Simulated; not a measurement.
Structure: CaZn2As2 (started from an entry of an open crystallographic database), at its r2SCAN minimum. Space group P-3m1 (No. 164), trigonal; a = 4.147 Å, c = 6.988 Å in the conventional setting, 20.82 Å³ an atom. Ca has 6 As at 3.00 Å; Zn has 4 As at 2.51–2.59 Å; As has 4 Zn at 2.51–2.59 Å and 3 Ca at 3.00 Å.

```
Ca Zn As
1.0
     4.14711    0.00000    0.00000
    -2.07356    3.59151    0.00000
     0.00000    0.00000    6.98774
Ca Zn As
1 2 2
Direct
  0.00000 0.00000 0.00000
  0.33333 0.66667 0.63075
  0.66667 0.33333 0.36925
  0.33333 0.66667 0.25954
  0.66667 0.33333 0.74046
```

The questions ask for values computed with a PAW code on this geometry. No spin polarisation and no zero-point or thermal motion.

(1) Is there a gap with PBE, and of what kind?

(2) What does r2SCAN give for the gap (12×12×4 mesh)?

(3) What does HSE06 give for the gap (6×6×2 mesh)?

(4) What does DDH-PBE0 give for the gap (6×6×2 mesh)?

(5) How strongly does the crystal screen a field with clamped ions (PBE)?

(6) Relaxed again with PBEsol, is the cell stable at the zone centre, and where do its optical modes lie?

Answers

(1) With PBE the gap is 0.45 eV and direct, at Γ.

(2) The r2SCAN gap is direct at Γ: 0.87 eV. The gap differs by +0.42 eV from PBE's.

(3) With HSE06 the gap is 1.28 eV and direct, at Γ. The lowest empty level at M lies only 25 meV higher, so the place of the conduction bottom isn't settled. The gap differs by +0.83 eV from PBE's.

(4) DDH-PBE0 gives a direct gap of 0.87 eV at Γ. The share of exact exchange is 0.077. The gap differs by +0.42 eV from PBE's.

(5) ε∞: 13.35 along x and y, 12.34 along z. Born charges, averaged over directions: Ca +2.75, Zn +1.90, As -3.27 e. The program notes that the ground state's band table doesn't vouch for all the bands that the response reads.

(6) The zone-centre optical frequencies run from 65 to 214 cm⁻¹, none imaginary (the rest of the zone wasn't tested). With the long-range field the highest mode reaches 241 cm⁻¹. By the program's warning the force constants, and with them frequencies and ε⁰, aren't converged on this mesh.

Spin-orbit coupling is left out.

The meshes of the hybrids are coarse, so their gaps aren't converged to the digits shown.

Run times: 9 timed runs behind this took 8.3 s to 1.9 min of wall time each (median 24 s), on 2 threads of AMD EPYC 7R13 (Zen 3), plus one NVIDIA H100 GPU for 4 of the runs. Among them: PBE relaxation (5 atoms), 8.3 s on 2 threads; PBE band structure (5 atoms), 8.3 s on 2 threads; PBEsol relaxation (5 atoms), 10 s on 2 threads; r2SCAN relaxation (5 atoms), 24 s on 2 threads; HSE06 single point (5 atoms), 38 s on one NVIDIA H100 GPU, with 2 threads; PBEsol phonon run, 1.8 min on one NVIDIA H100 GPU, with 2 threads. The times give a sense of scale, and aren't a controlled comparison. The hosts were shared, so the times are rough. The program was a development build.
